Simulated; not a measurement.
**TlBF₄ — electrostatic potentials at the F nuclei**

Cell: a Materials Project structure (computed, not necessarily an observed phase), taken as it stands.

```
Tl B F
1.0
     9.07305    0.00000    0.00000
     0.00000    5.53944    0.00000
     0.00000    0.00000    7.25346
Tl B F
4 4 16
Direct
  0.68532 0.25000 0.33704
  0.31468 0.75000 0.66296
  0.81468 0.75000 0.83704
  0.18532 0.25000 0.16296
  0.06186 0.25000 0.69242
  0.56186 0.25000 0.80758
  0.43814 0.75000 0.19242
  0.93814 0.75000 0.30758
  0.42335 0.54293 0.30559
  0.92335 0.95707 0.19441
  0.07665 0.45707 0.80559
  0.57665 0.04293 0.69441
  0.17518 0.25000 0.56034
  0.82482 0.75000 0.43966
  0.32482 0.75000 0.06034
  0.67518 0.25000 0.93966
  0.92304 0.25000 0.60917
  0.07696 0.75000 0.39083
  0.57696 0.75000 0.10917
  0.42304 0.25000 0.89083
  0.07665 0.04293 0.80559
  0.92335 0.54293 0.19441
  0.42335 0.95707 0.30559
  0.57665 0.45707 0.69441
```

Atom numbers follow the list; atoms alike are taken as one site, whose name carries the number of the first.

All values are calculated (DFT, PBE, plane waves and PAW, scalar-relativistic, 420 eV cutoff, Γ-centred 3×5×4 k-points, Fermi–Dirac smearing 0.02 eV), not measured.

The potential at a nucleus is that of all electrons and the other nuclei. A higher potential binds the core electrons more strongly, so differences between sites of one element are the initial-state part of core-level shifts.

Q: Rank the F sites by the potential at the nucleus, lowest first, and give each against the lowest.
A. atom 9: 1 B at 1.42 Å; also 3 Tl at 2.89–3.00 Å
B. atom 13: 1 B at 1.41 Å; also 3 Tl at 2.88–3.13 Å
C. atom 17: 1 B at 1.40 Å; also 1 Tl at 2.92 Å

A: C (0.00 V), B (0.09 V), A (0.19 V).

Cost: the run behind this (24 atoms in its input) needed 91 s on one thread of Arm Neoverse V1. The command was `dft run input.yaml --threads 1 --pin off --max-ram 3072MiB --backend cpu --events-out ev --progress --plain --runs-dir out`. The host was shared, so the time is rough. The program was a development build.
